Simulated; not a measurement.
Input and command of a calculation (plane waves; scalar-relativistic PAW potentials unless the input names others):

```yaml
crystal:
  lattice:
    - [2.5141570357, 0.0, 0.0]
    - [0.0, 2.5141570357, 0.0]
    - [0.0, 0.0, 3.579561204]
  atoms:
    - { symbol: Fe, position: [0.0, 0.0, 0.0], spin: 2.93 }
    - { symbol: Ni, position: [0.5, 0.5, 0.5], spin: 0.75 }
basis:
  ecutwfc: 420
kpoints:
  mp_grid: { grid: [16, 16, 12] }
hamiltonian:
  xc: pbe
scf:
  occupations: { method: gaussian, width: 0.1 }
  max_iter: many
output:
  forces: true
  eigenvalues: true
  stress: true
magnetization:
  spin_polarized: true
```

```bash
dft run input.yaml --threads 1 --pin off --max-ram 2560MiB --backend cpu --events-out ev --progress --plain --runs-dir out
```

Q: What will the program do with this input?

A: The program refuses it, because of a value of the wrong type (scf.max_iter: not typed → "many"). Without that key it is accepted.

Abridged log:
```
Error: YAML parse error: error: line 17 column 13: invalid u64
  --> <input>:17:13
   |
15 | scf:
16 |   occupations: { method: gaussian, width: 0.1 }
17 |   max_iter: many
   |             ^ invalid u64
18 | output:
19 |   forces: true
   |
```